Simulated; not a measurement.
LiBr: the effect of functional

Crystal: LiBr.

```xyz
2
Lattice="0.0000 2.7868 2.7868 2.7868 0.0000 2.7868 2.7868 2.7868 0.0000" Properties=species:S:1:pos:R:3 pbc="T T T"
Br    2.7868    2.7868    2.7868
Li    0.0000    0.0000    0.0000
```

The cell isn't the ideal one: volume scaled by 1.04.

Alike in all runs:

| Property | Result |
| --- | --- |
| Program | unnamed code |
| Task | single point |
| Potentials or basis | built-in PAW |
| k mesh | 8 × 8 × 8 |
| Occupations | fermi-dirac, width 0.05 eV |
| Spin | no spin polarisation |

Task: One run gave: gap on the mesh 4.60 eV; pressure -2.1 GPa. Which functional did it use?
A. LDA
B. r2SCAN
C. PBEsol

Result: C.

| functional | cutoff | gap on the mesh (eV) | pressure (GPa) |
| --- | --- | --- | --- |
| LDA | 420 eV (not typed: the program's choice for these potentials) | 4.48 | -3.5 |
| PBEsol | 420 eV (not typed: the program's choice for these potentials) | 4.60 | -2.1 |
| r2SCAN | 500 eV (not typed: the program's choice for these potentials) | 5.64 | -1.3 |

Caveats: the PAW data sets come from PBE, with cores solved anew for the run's functional, which leaves a small shift of forces and pressure.

Wall times with 2 atoms in the input: LDA single point, 0.44 s; PBEsol single point, 0.49 s; r2SCAN single point, 1.1 s. They ran on 2 threads of Arm Neoverse V2. The times give a sense of scale, and aren't a controlled comparison. The hosts were shared with other jobs. The program was a development build.
